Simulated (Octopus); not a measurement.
# WO3 under changes of volume

One of the cells (13.785 Å³/atom); the others are scaled copies at fixed shape and fractional positions:

```
W O
1.0
     3.80620    0.00000    0.00000
     0.00000    3.80620    0.00000
     0.00000    0.00000    3.80620
W O
1 3
Direct
  0.00000 0.00000 0.00000
  0.50000 0.00000 0.00000
  0.00000 0.50000 0.00000
  0.00000 0.00000 0.50000
```

The cell comes from a database or a generator and needn't be the stable form of this composition.

| Property | Result |
| --- | --- |
| Program | Octopus 16.4 |
| Functional | PBEsol |
| Potentials or basis | pseudodojo_pbesol (PseudoDojo 0.4, PBEsol) |
| Grid spacing | 0.115 Å |
| k mesh | 7 × 7 × 7 |
| Occupations | fermi-dirac, width 0.05 eV |
| Spin | no spin polarisation |

```tsv
volume (Å³/atom)	energy over the lowest point (meV/atom)	gap on the mesh (eV)
12.958	?	?
13.234	11.54	0.71
13.510	1.68	0.68
13.785	0.00	0.66
14.061	5.18	0.63
14.337	19.23	0.60
14.612	40.10	0.57
```

Problem. What does the run at 12.958 Å³/atom give?

Solution. Energy over the lowest point 33.38 meV/atom; gap on the mesh 0.74 eV.

Worked out: A Birch-Murnaghan fit of order 3 (a polynomial in V^(-2/3)) to the other rows has its minimum at 13.72 Å³/atom with B0 = V·E''(V) = 225 GPa (rough, since the energies scatter). It gives 28.88 meV/atom at 12.958 Å³/atom, against the run's 33.38. A straight line through the other rows of the gap, of slope -1.4 eV per unit of ln V, extrapolates to 0.74 eV, against the run's 0.74.

Energies are extrapolated to zero smearing.

Caveats: spin-orbit coupling is left out, which moves the levels of the heavy elements; an odd mesh through Γ misses points on the zone boundary, where band edges often lie.

Time and hardware: 7 timed runs behind this (PBEsol equation of state; inputs of 4 atoms) took 4.8 to 5.3 min of wall time each (median 5 min), on one thread of Arm Neoverse V1. Launch command: `OMP_NUM_THREADS=1 octopus > out.log`. The hosts were shared with other jobs.
